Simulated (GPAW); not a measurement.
# CrAg2O2 in GPAW: reference runs

Reference runs on CrAg2O2: the cell as given.

All numbers are computed with GPAW 26.7.0; they aren't measurements. Logs are shortened: lines on timing, memory, paths and dates and some standing lists are left out, and cuts for length are marked. The log counts tension as positive stress, the text compression.

### 1 The cell of the first run

The cell holds a slab with vacuum, 5 atoms: a = 2.985 Å, b = 2.985 Å, c = 21.170 Å, α = 90.00°, β = 90.00°, γ = 120.00°.

### 2 Single point, PBE, collinear spin, ferromagnetic start (the (0 0 1) slab of CrAgO2, cut from the database cell, not relaxed)

File run.py:

```python
import numpy as np
from ase import Atoms
from ase.dft.bandgap import bandgap
from ase.io import write
from ase.units import Bohr
from gpaw import GPAW, PW
from gpaw.elf import elf_from_dft_calculation

atoms = Atoms(['Ag', 'O', 'Cr', 'O', 'Ag'],
              cell=[[2.9850018056, 0, 0.0],
                    [-1.4925009028, 2.585087394, 0.0],
                    [0.0, 0.0, 21.17]],
              scaled_positions=[[0.6666666667, 0.3333333333, 0.3542749173],
                                [0.6666666667, 0.3333333333, 0.4521147378],
                                [0.0, 0.0, 0.5],
                                [0.3333333333, 0.6666666667, 0.5478852622],
                                [0.3333333333, 0.6666666667, 0.6457250827]],
              pbc=True)
atoms.set_initial_magnetic_moments([0.0, 0.0, 3.0, 0.0, 0.0])
atoms.pbc = (True, True, False)

calc = GPAW(mode=PW(600),
            xc='PBE',
            kpts={'size': (10, 10, 1), 'gamma': True},
            occupations={'name': 'fermi-dirac', 'width': 0.05},
            nbands=46,
            convergence={'density': 1e-05, 'energy': 1e-05},
            maxiter=150,
            poissonsolver={'dipolelayer': 'xy'},
            txt='gpaw.txt')
atoms.calc = calc
energy = atoms.get_potential_energy()
forces = atoms.get_forces()
calc.write('gs.gpw')
write('result.traj', atoms)
print(f'Energy: {energy:.6f} eV')
print('Forces (eV/A):')
print(forces.round(4))
print('Moments:', calc.get_magnetic_moments().round(3))
print('Fermi level:', round(calc.get_fermi_level(), 4), 'eV')
print(f'Gap: {bandgap(calc)[0]:.4f} eV, direct: {bandgap(calc, direct=True)[0]:.4f} eV')

v = calc.get_electrostatic_potential().mean(axis=(0, 1))
z = np.arange(len(v)) * atoms.cell[2, 2] / len(v)
ef = calc.get_fermi_level()
np.savetxt('planar.dat', np.c_[z, v], fmt='%.4f')
below, above = np.interp([1.5, atoms.cell[2, 2] - 1.5], z, v) - ef
print(f'Work functions: bottom {below:.4f} eV, top {above:.4f} eV')
print('Dipole moment:', *calc.get_dipole_moment().round(5), 'e A')

# fields on the real-space grid
write('density.cube', atoms, data=calc.get_pseudo_density() * Bohr**3)
write('potential.cube', atoms, data=calc.get_electrostatic_potential())
write('spin.cube', atoms, data=(calc.get_pseudo_density(spin=0) - calc.get_pseudo_density(spin=1)) * Bohr**3)
write('elf.cube', atoms, data=elf_from_dft_calculation(calc).data)
```

Potentials or basis: GPAW PAW data sets (gpaw-data 1.2.1), pw.

Command:

```
$ OMP_NUM_THREADS=1 python run.py
```

gpaw.txt:

```text
__  _  _
 | _ |_)|_||  |
 |__||  | ||/\| - 26.7.0

Input parameters:
  mode=PW(ecut=600.0),
  convergence={'density': 1e-05, 'energy': 1e-05},
  kpts=MonkhorstPack(size=(10, 10, 1), gamma=True),
  maxiter=150,
  nbands=46,
  occupations=Occupations(name='fermi-dirac', width=0.05),
  poissonsolver=PoissonSolver(dipolelayer='xy'),
  xc=XC(name='PBE')

Diagonalizing LCAO Hamiltonian
Converting LCAO to pw mode

        Ag

        O

       Cr  O

           Ag

Atoms  # Å, Bohr magnetons
|   | symbol |         x |        y |         z |    initial magnetic moments |
|---|--------|-----------|----------|-----------|-----------------------------|
| 0 |     Ag |  1.492501 | 0.861696 |  7.500000 | ( 0.0000,  0.0000,  0.0000) |
| 1 |      O |  1.492501 | 0.861696 |  9.571269 | ( 0.0000,  0.0000,  0.0000) |
| 2 |     Cr |  0.000000 | 0.000000 | 10.585000 | ( 0.0000,  0.0000,  3.0000) |
| 3 |      O | -0.000000 | 1.723392 | 11.598731 | ( 0.0000,  0.0000,  0.0000) |
| 4 |     Ag | -0.000000 | 1.723392 | 13.670000 | ( 0.0000,  0.0000,  0.0000) |

Unit cell  # Å
| periodic |         x |        y |         z |   lengths |     angles |
|----------|-----------|----------|-----------|-----------|------------|
|      yes |  2.985002 | 0.000000 |  0.000000 |  2.985002 |  90.000000 |
|      yes | -1.492501 | 2.585087 |  0.000000 |  2.985002 |  90.000000 |
|       no |  0.000000 | 0.000000 | 21.170000 | 21.170000 | 120.000000 |

Number of symmetries: 12
Symmetry operations  # r_c * U_cc + t_c -> r_c
|    | kind |            matrix            |
|----|------|------------------------------|
|  0 |  σ   |  1, 1, 0,  0,-1, 0,  0, 0, 1 |
|  1 |  S6  |  1, 1, 0, -1, 0, 0,  0, 0,-1 |
|  2 |  E   |  1, 0, 0,  0, 1, 0,  0, 0, 1 |
|  3 |  C2  |  1, 0, 0, -1,-1, 0,  0, 0,-1 |
|  4 |  C2  |  0, 1, 0,  1, 0, 0,  0, 0,-1 |
|  5 |  C3  |  0, 1, 0, -1,-1, 0,  0, 0, 1 |
|  6 |  S6  |  0,-1, 0,  1, 1, 0,  0, 0,-1 |
|  7 |  σ   |  0,-1, 0, -1, 0, 0,  0, 0, 1 |
|  8 |  σ   | -1, 0, 0,  1, 1, 0,  0, 0, 1 |
|  9 |  i   | -1, 0, 0,  0,-1, 0,  0, 0,-1 |
| 10 |  C3  | -1,-1, 0,  1, 0, 0,  0, 0, 1 |
| 11 |  C2  | -1,-1, 0,  0, 1, 0,  0, 0,-1 |

BZ-sampling:
  Number of BZ points: 100
  Number of IBZ points: 14

  Monkhorst-Pack size: [10, 10, 1]
  Monkhorst-Pack shift: [0.05, 0.05, 0.0]

K-points  # in reciprocal-cell coordinates
|     |                                coordinates |     weight |
|-----|--------------------------------------------|------------|
|   0 | (  0.00000000,   0.00000000,   0.00000000) | 0.01000000 |
|   1 | (  0.10000000,   0.00000000,   0.00000000) | 0.06000000 |
|   2 | (  0.20000000,  -0.10000000,   0.00000000) | 0.06000000 |
|   3 | (  0.20000000,   0.00000000,   0.00000000) | 0.06000000 |
|   4 | (  0.30000000,  -0.10000000,   0.00000000) | 0.12000000 |
|   5 | (  0.30000000,   0.00000000,   0.00000000) | 0.06000000 |
|   6 | (  0.40000000,  -0.20000000,   0.00000000) | 0.06000000 |
|   7 | (  0.40000000,  -0.10000000,   0.00000000) | 0.12000000 |
|   8 | (  0.40000000,   0.00000000,   0.00000000) | 0.06000000 |
[... 99 lines left out ...]

    Using partial waves for Cr as LCAO basis

Reference energy: -321859.734759  # eV

eigensolver:
  PPCG
  Converge bands: occupied
  niter=2

density mixing:
  MSR1-Mixer
  Pratt-step length: 0.05
  Maximum mixing coefficient: 0.75
  Old densities: 10
  SVD Regularization: 0.005
  Good broyden scale: 1.0
  Trust region scale: 1.0
  Backstep threshold: 4.0
  History deletion threshold: 6.0
  Fourier metric: weight=20.0, sigma=0.015

occupation numbers:
  Fermi-Dirac:
    width: 0.0500  # eV

<gpaw.new.pw.poisson.DipoleLayerPWPoissonSolver object>
xc functional:
  name: PBE with 2 nearest neighbor stencil

convergence criteria:
- Maximum integral of absolute [dens]ity change: 1e-05 electrons / valence electron
- Maximum [total energy] change in last 3 cyles: 1e-05 eV / valence electron
- Maximum integral of absolute [eigenst]ate change: 4e-08 eV^2 / valence electron
maximum number of iterations: 150

SCF iterations
|iter     | |      energy | eigst |  dens |  magmom |
|---------|-|-------------|-------|-------|---------|
|iter:   1| |  -34.162895 | +0.04 |       |  +2.9824|
|iter:   2| |  -31.134603 | -1.29 | -0.83 |  +2.9442|
|iter:   3| |  -30.115056 | -2.36 | -0.95 |  +2.9101|
|iter:   4| |  -29.296378 | -2.16 | -1.09 |  +2.8742|
|iter:   5| |  -29.036293 | -2.16 | -1.22 |  +2.8310|
|iter:   6| |  -29.037320 | -3.15 | -1.36 |  +2.7849|
|iter:   7| |  -29.113255 | -2.84 | -1.44 |  +2.6909|
|iter:   8| |  -29.201444 | -3.31 | -1.59 |  +2.5687|
|iter:   9| |  -29.218537 | -3.01 | -1.78 |  +2.4453|
|iter:  10| |  -29.219787 | -4.28 | -2.18 |  +2.4481|
|iter:  11| |  -29.225045 | -3.83 | -2.25 |  +2.4777|
|iter:  12| |  -29.226565 | -4.72 | -2.49 |  +2.5420|
|iter:  13| |  -29.226607 | -5.46 | -3.02 |  +2.5564|
|iter:  14| |  -29.226662c| -5.92 | -3.41 |  +2.5581|
|iter:  15| |  -29.226648c| -6.45 | -3.59 |  +2.5602|
|iter:  16| |  -29.226647c| -7.18 | -4.18 |  +2.5600|
|iter:  17| |  -29.226648c| -7.86c| -4.46 |  +2.5599|
|iter:  18| |  -29.226647c| -7.71c| -4.72 |  +2.5597|
|iter:  19| |  -29.226647c| -8.58c| -5.37c|  +2.5597|

Converged in 19 steps
Energy contributions relative to reference atoms: (reference = -321859.734759)

Energy contributions:
  Kinetic:           6.335754
  Coulomb:         -14.519392
  Zero:              0.724363
  External:          0.000000
  Xc:              -21.762448
  Entropy:          -0.009850
  Spinorbit:         0.000000
  ----------------------------
  Free energy:     -29.231572
  Extrapolated:    -29.226647

dipole moment: (-3.667765, -6.352756, 0.000125)  # |e|*Ang

Total magnetic moment: (0.000000, 0.000000, 2.559673)

Local magnetic moments
|        x |        y |         z |
|----------|----------|-----------|
| 0.000000 | 0.000000 | -0.024076 |  # Ag   0
| 0.000000 | 0.000000 | -0.038048 |  # O    1
| 0.000000 | 0.000000 |  2.577692 |  # Cr   2
| 0.000000 | 0.000000 | -0.038048 |  # O    3
| 0.000000 | 0.000000 | -0.024076 |  # Ag   4

Fermi level: -0.137
Eigenvalues  # (at kpt = [0.000, 0.000, 0.000])
| band index |      eig [eV] | occ [0-1] |      eig [eV] | occ [0-1] |
|------------|---------------|-----------|---------------|-----------|
|          0 |       -54.842 |     1.000 |       -54.855 |     1.000 |
|        ... |               |           |               |           |
|         19 |        -3.531 |     1.000 |        -3.567 |     1.000 |
|         20 |        -3.018 |     1.000 |        -2.972 |     1.000 |
|         21 |        -3.018 |     1.000 |        -2.972 |     1.000 |
|         22 |        -2.081 |     1.000 |        -2.137 |     1.000 |
|         23 |        -2.081 |     1.000 |        -2.137 |     1.000 |
|         24 |        -1.914 |     1.000 |        -1.621 |     1.000 |
[... 8 lines left out ...]
|         33 |         4.794 |     0.000 |         4.796 |     0.000 |
|         34 |         5.581 |     0.000 |         5.570 |     0.000 |
|        ... |               |           |               |           |
|         45 |        16.541 |     0.000 |        16.607 |     0.000 |

No gap
No difference between direct/indirect transitions
vacuum-level: 4.943  # V
Workfunctions: 5.080, 5.080 eV (top, bottom)

Forces  # eV/Ang
|        x |       y |        z |
|----------|---------|----------|
| -0.00000 | 0.00000 | -1.66058 |  # Ag   0
|  0.00000 | 0.00000 |  1.65267 |  # O    1
|  0.00000 | 0.00000 |  0.00000 |  # Cr   2
| -0.00000 | 0.00000 | -1.65267 |  # O    3
|  0.00000 | 0.00000 |  1.66058 |  # Ag   4

# Writing to gs.gpw (mode='')
```

planar.dat:

```text
0.0000 4.9426
0.0882 4.9425
0.1764 4.9425
0.2646 4.9425
0.3528 4.9425
0.4410 4.9425
[... 232 lines left out ...]
20.9936 4.9425
21.0818 4.9425
```

Wall time 2.8 min (1 thread of Intel Xeon 6975P-C (Granite Rapids), shared host); peak memory 0.36 GiB.

What came out:

```
Free energy                     : -29.2316 eV
Largest force                   : 1.661 eV/Å
Band gap on the k mesh          : none (metal or under the smearing width)
Net moment                      : 2.56 μB per cell
Site moments                    : Ag -0.02; O -0.04; Cr +2.58 μB
Dipole across the slab          : 0.00 e·Å
Work function of the upper face : 5.08 eV
Work function of the lower face : 5.08 eV
```

Forces in eV/Å, atoms in the order of the input:
```
Ag   0.000  0.000 -1.661
O    0.000  0.000  1.653
Cr   0.000  0.000  0.000
O    0.000  0.000 -1.653
Ag   0.000  0.000  1.661
```

Caveat: these data sets are soft for forces on short bonds; semilocal functionals often make such compounds metallic where correlation or magnetic order opens a gap, which also shifts bond lengths; only a ferromagnetic start was run, and an antiferromagnetic order may lie lower in energy.
